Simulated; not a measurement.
Zr2Cu, DFT, LDA, PAW with the program's default frozen-core files, scalar-relativistic, run on 1 thread of Arm Neoverse V1 on a shared host.

The geometry is COD entry 1524981, unchecked; take it as a test cell. The listed cell was then made from it by scaling, straining or moving an atom.

Command: `dft run input.yaml --threads 1 --pin off --max-ram 4096MiB --backend cpu --events-out ev --progress --plain --runs-dir out`

```yaml
crystal:
  lattice:
    - [-1.626302, 1.626302, 5.5916]
    - [1.626302, -1.626302, 5.5916]
    - [1.626302, 1.626302, -5.5916]
  atoms:
    - { symbol: Zr, position: [0.34, 0.34, 0.0] }
    - { symbol: Zr, position: [0.66, 0.66, 0.0] }
    - { symbol: Cu, position: [0.0, 0.0, 0.0] }
kpoints:
  mp_grid: { grid: [14, 14, 14] }
scf:
  occupations: { method: fermi_dirac, width: 0.05 }
hamiltonian:
  xc: lda
  pseudopotentials: { kind: paw }
output:
  forces: true
  stress: true
  eigenvalues: true
  efg: { contact_densities: true }
  write_density: true
  write_potential: true
  elf: true
  volumetric_format: npy
```

(1) How large is the problem that the program sets up?

(2) About how long does it take, and how much memory does it use?

(3) And the same cell and mesh by all-electron PAW (datasets made for this crystal), asked for forces, stress, eigenvalues, efg, on the same hardware?

Answers

(1) 244 irreducible k-points, 1183 plane waves at Γ, 26 bands.

(2) 30 s of wall time for 7 SCF iterations, with a peak of 0.57 GiB. Times on shared machines scatter by tens of per cent.

(3) 67 s, peak memory 1.1 GiB.
